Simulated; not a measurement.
## CuI: stiffness from a series of strains

```
CELL_PARAMETERS angstrom
3.73317 -3.71109 0.00000
3.73317 3.71109 0.00000
0.00000 0.00000 4.30700
ATOMIC_POSITIONS crystal
Cu 0.42044 0.57956 0.75000
Cu 0.57956 0.42044 0.25000
I 0.77004 0.22996 0.75000
I 0.22996 0.77004 0.25000
```

Atoms are numbered in the order listed.

The cell is the one relaxed in the Materials Project (mp-1007922), not relaxed further here; entries there can be hypothetical.

No spin–orbit coupling, which matters for the heavy atoms here.

All numbers below come from DFT, PBE, all-electron LAPW, scalar-relativistic.

The runs use a Γ-centred 5×5×6 k mesh, Fermi–Dirac smearing of 0.02 eV, basis error target 0.5 meV/atom, no spin polarisation.

The strain is applied along the Cartesian axes of the cell as listed (γ is the engineering shear, twice εxy = εyz = εzx). Fractional coordinates are held (clamped ions).

σ is the change of stress from the unstrained cell, whose pressure is 1.35 GPa (positive in compression); in σ tension is positive, so slopes are stress–strain coefficients at that pressure.

Only quantities that a quadratic follows smoothly over the whole series are listed; rougher ones are left out.

```tsv
γ	σxy (GPa)	σyz (GPa)
-0.0300	0.07	-1.02
-0.0200	0.04	-0.68
-0.0100	0.02	-0.34
0.0000	0.00	0.00
0.0100	-0.01	0.34
0.0300	-0.03	1.04
```

**Question.** Fit the series and read off the stiffness at zero strain.

**Answer.** Least-squares fits y = p0 + p1 x + p2 x² to the rows give σxy (GPa): p1 = -1.63, p2 = 20; σyz (GPa): p1 = 34.3, p2 = 12.

**Question.** One run, at γ = 0.0200, is withheld. Predict its row.

**Answer.** The fits give -0.02, 0.69; the run gave -0.02, 0.69.

Run times: 7 timed runs behind this (inputs of 4 atoms) needed 2.3 to 3.4 min of wall time each (median 2.6 min), on one thread of Arm Neoverse V2 or Intel Xeon Platinum 8488C (Sapphire Rapids), where recorded. Launch command of the longest: `dft run input.yaml --threads 1 --pin off --max-ram 4096MiB --backend cpu --events-out ev --progress --plain --runs-dir out`. Some hosts were shared, and the program was a development build.
